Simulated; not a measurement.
NaIn (Fd-3m): electronic heat capacity and spin susceptibility from the density of states

Method: DFT PBE, scalar-relativistic, plane waves, PAW.

Settings: cutoff 420 eV, Γ-centred mesh 10×10×10 on the computed 4-atom cell, Gaussian smearing of 0.10 eV; no spin polarisation.

Relaxed cell: Fd-3m, a = 7.462 Å, b = 7.462 Å, c = 7.462 Å, α = 90.00°, β = 90.00°, γ = 90.00°, 4 atoms in the primitive cell. Whether it is the stable form of this composition wasn't checked.

The density of states at the Fermi level is 0.916 states/eV in the cell of 4 atoms (2 formula units; both spins, tetrahedra on a 15×15×15 mesh).

Q: What Sommerfeld coefficient and Pauli susceptibility does this give?

A: Per formula unit N(E_F) = 0.458 states/eV. γ = (π²/3) k_B² N(E_F) N_A = 2.357 mJ/(mol K²) per state/eV, so γ = 1.1 mJ/(mol K²), a mole of formula units. χ_P = μ_B² N(E_F) N_A = 3.23×10⁻⁵ emu/mol per state/eV gives 1.5×10⁻⁵ emu/mol. This is the bare band result: a measured γ of the same phase is as a rule larger by a factor 1 + λ from phonons and spin fluctuations, the spin part of χ is larger by the Stoner factor, and a measured χ also holds orbital and core terms. N(E_F) at one energy is sensitive to the mesh where the density of states has sharp peaks.

Cost: a run of the PBE single point behind this (4 atoms in its input) took 51 s of wall time on one thread of Arm Neoverse V1. Launch command: `dft run input.yaml --threads 1 --pin off --max-ram 2560MiB --backend cpu --events-out ev --progress --plain --runs-dir out`. The host was shared, and the program was a development build.
